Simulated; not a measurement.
YAu: the change of pressure with volume scale

Results calculated with an electronic-structure code, not measured. Periodic Kohn-Sham DFT of a crystal at fixed atoms, scaled to volume_scale times the given cell; pressure positive in compression, energy less spherical unpolarised free atoms, largest_vzz the field gradient of largest size among the nuclei.

The cell before it is scaled or strained (space group Pm-3m, No. 221):
```
CELL_PARAMETERS angstrom
3.55900 0.00000 0.00000
0.00000 3.55900 0.00000
0.00000 0.00000 3.55900
ATOMIC_POSITIONS crystal
Y 0.50000 0.50000 0.50000
Au 0.00000 0.00000 0.00000
```

Settings of every row: method all-electron PAW; functional LDA; relativity scalar; k mesh 10x10x10; filling fermi-dirac; smearing width 0.05 eV; nucleus gaussian.

Atom start moment: 0 on all atoms.

Limits: no spin-orbit coupling on heavy atoms.

| row | volume scale | V (Å³/atom) | pressure (GPa) |
| --- | --- | --- | --- |
| 1 | 0.94 | 21.188 | 2.924 |
| 2 | 0.96 | 21.638 | 0.563 |
| 3 | 0.98 | 22.089 | -1.551 |
| 4 | 0.99 | 22.315 | -2.523 |
| 5 | 1 | 22.54 | -3.442 |
| 6 | 1.01 | 22.765 | -4.311 |
| 7 | 1.02 | 22.991 | ? |
| 8 | 1.04 | 23.442 | -6.64 |
| 9 | 1.06 | 23.892 | -7.984 |

Question: what pressure should row 7 give?

Worked fit of pressure. Take u = (V_r/V)^(2/3) − 1 with V_r = 22.428 Å³ an atom, which is twice the finite (Eulerian) strain; such expansions in the strain, on which the Birch-Murnaghan equation of state is built, carry the rest volume and the bulk modulus. The shown rows have u = 0.03864, 0.02419, 0.01021, 0.00337, -0.00332, -0.00989, -0.02905, -0.04128. Least squares give pressure = −2.9921 + 137.065 × u + 403.38 × u² + 300 × u³ GPa; a parabola predicts inner rows, each left out in turn, worse (root mean square 0.0049 against 0.0024 GPa). The rows lie off it by 0.000, -0.001, -0.001, 0.003, 0.001, -0.002, 0.001, 0.000. The pressure vanishes at u = 0.0206, or V = 21.75 Å³ an atom, and there the bulk modulus at fixed shape and fractions is B = −V dP/dV = (2/3)(1 + u) dP/du = 105 GPa. The withheld row has u = -0.01639, so the fit gives −2.9921 + 137.065 × (-0.01639) + 403.38 × (-0.01639)² + 300 × (-0.01639)³ = -5.132 GPa.

The calculation gave -5.132 GPa. The fit meets it to the printed digit.

Timing: 9 timed runs behind this (inputs of 2 atoms) needed 7.6 to 14 s of wall time each (median 8.7 s), on one thread of Arm Neoverse V2. Launch command: `dft run input.yaml --threads 1 --pin off --max-ram 3072MiB --backend cpu --events-out ev --progress --plain --runs-dir out`. The hosts were shared, so the times are rough. The program was a development build.
